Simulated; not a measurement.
## Sb: stiffness from a series of strains

```
CELL_PARAMETERS angstrom
-1.50500 1.50500 2.48000
1.50500 -1.50500 2.48000
1.50500 1.50500 -2.48000
ATOMIC_POSITIONS crystal
Sb 0.00000 0.00000 0.00000
```

The geometry is COD entry 9013010, unchecked; take it as a test cell.

Spin–orbit coupling is left out, though it moves levels of the heavy atoms by tenths of an eV or more.

Level of theory: DFT, PBE, all-electron LAPW, scalar-relativistic.

Settings: a Γ-centred 19×19×19 k mesh, Fermi–Dirac smearing of 0.05 eV, basis error target 0.25 meV/atom, no spin polarisation.

The strain is applied along the Cartesian axes of the cell as listed (the other components stay zero). Fractional coordinates are held (clamped ions).

σ is the change of stress from the unstrained cell, whose pressure is 19.25 GPa (positive in compression); in σ tension is positive, so slopes are stress–strain coefficients at that pressure. In a metal the k mesh adds noise.

Only quantities that a quadratic follows smoothly over the whole series are listed; rougher ones are left out.

```csv
εxx = εyy,σzz (GPa),σxx (GPa)
-0.0300,-8.17,-10.83
-0.0200,-5.20,-6.85
-0.0100,-2.41,-3.30
0.0000,0.00,0.00
0.0200,3.85,5.87
0.0300,5.70,8.29
```

**Question.** Fit the series and read off the stiffness at zero strain.

**Answer.** Least-squares fits y = p0 + p1 x + p2 x² to the rows give σzz (GPa): p1 = 229, p2 = -1400; σxx (GPa): p1 = 319, p2 = -1400. So C13 + C23 = 229 GPa and C11 + C12 = 319 GPa, for these axes.

**Question.** One run, at εxx = εyy = 0.0100, is withheld. Predict its row.

**Answer.** The fits give 2.12, 3.08; the run gave 2.04, 3.08.

Time and hardware: 7 timed runs behind this took 46 to 52 s of wall time each (median 49 s), on one thread of Arm Neoverse V1 or Arm Neoverse V2. Launch command of the longest: `dft run input.yaml --threads 1 --pin off --max-ram 3072MiB --backend cpu --events-out ev --progress --plain --runs-dir out`. The hosts were shared, so the times are rough. The program was a development build.
